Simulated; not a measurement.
## CdTe: from supercell energies to defect levels (Na interstitial)

Method: DFT PBE, scalar-relativistic, plane waves, PAW. (420 eV cutoff, 2×2×2 k-mesh, shifted by half a step, Gaussian smearing of 0.01 eV, collinear spin in charge 0 alone)

Host crystal, relaxed:

```xyz
2
Lattice="0.0000 3.3096 3.3096 3.3096 0.0000 3.3096 3.3096 3.3096 0.0000" Properties=species:S:1:pos:R:3 pbc="T T T"
Cd    0.0000    0.0000    0.0000
Te    1.6548    1.6548    1.6548
```

The Na interstitial was set at (0.500, 0.500, 0.500) of the host cell, in a supercell of 32 sites (1160 Å³), relaxed at fixed cell in each charge q, from a start with the atoms near it displaced at random. The host's Kohn–Sham gap is 0.58 eV and its static dielectric constant 12.6 (mean). For each charge: the supercell's free energy over the neutral one with q electrons exchanged at the valence band top, F(q) − F(0) + qE_v; the image-charge term; and the term that aligns the potential far from the defect with the host's.

Spin-orbit coupling is left out, which matters for the bands and energies of heavy elements.

| q | F(q) − F(0) + qE_v (eV) | image charge (eV) | alignment (eV) |
| --- | --- | --- | --- |
| +1 | -1.947 | 0.157 | 0.117 |
| 0 | 0.000 | 0.000 | 0.000 |

Problem. Add the terms and find the levels between neighbouring charges, ε(q/q′) = [A(q′) − A(q)]/(q − q′), with and without the two corrections.

Solution. A(q): -1.673 eV for +1, 0.000 eV for 0.
```csv
level,corrected (eV over E_v),uncorrected (eV)
(+1/0),1.67,1.95
```

As a check, a point charge in a simple cubic cell of this volume has q²αe²/(2εL) = 0.154 q² eV (e² = 14.40 eV Å, α = 2.837, L = 10.51 Å); the shape of the real cell can change it somewhat. The term grows as q², so it pushes donor levels down and acceptor levels up.

Problem. Which of these charges is lowest with the Fermi level at the valence band top, at mid-gap and at the conduction band bottom?

Solution. The line A(q) + qE_F that lies lowest gives the charge: +1 at E_F = 0.00 eV, +1 at E_F = 0.29 eV, +1 at E_F = 0.58 eV. (+1/0) falls outside this Kohn–Sham gap, so the change of charge isn't reached within it; the real gap is usually wider and may hold a localised level, while a level that comes from a carrier in the host's bands only marks the band edge and moves with it. In charge 0 the cell has partly filled levels, from a carrier spread over the host's bands, a defect level that the small cell broadens into a band, or a degenerate defect level, so the levels beside it are doubtful. In charge 0 the extra carrier may sit in the host's bands, sampled away from their edge; a term of -1.09 eV would put the level beside it at that edge (it also undoes corrections that don't apply to a spread carrier) and isn't included above. Charges beyond those computed could lie lower near the band edges.

Problem. The neutral defect forms at 0.47 eV with atoms taken from and returned to the elements. What are the formation energies at those three Fermi levels, and what share of sites would hold the defect at 1200 K with E_F at mid-gap, if the host still stood at that temperature?

Solution. E_f = E_f(0) + A(q) + qE_F = -1.20, -0.91, -0.62 eV. With E_f this low the dilute formula fails: the defect would form in large numbers and pin the Fermi level, or these chemical potentials lie outside the host's range of stability. This is the Na-rich limit; a poorer supply of Na, or a competing compound of it, raises E_f. The small cell and the narrow Kohn–Sham gap leave errors of tenths of an eV or more.

Run times: 6 of the runs behind this needed 2.2 s to 6.7 min of wall time each (median 11 s), on 1 to 4 threads of Intel Xeon 6975P-C (Granite Rapids), where recorded. Of these: PBE single point (32 atoms), 12 s on 4 threads; PBE relaxation (2 runs, 33 atoms), 2.3 to 6.7 min each on 4 threads. Launch command of the longest: `dft run input.yaml --threads 4 --pin off --max-ram 10240MiB --backend cpu --events-out ev --progress --plain --runs-dir out`. Each time covers all that its run computed. Some machines were shared with other jobs. The program was a development build.
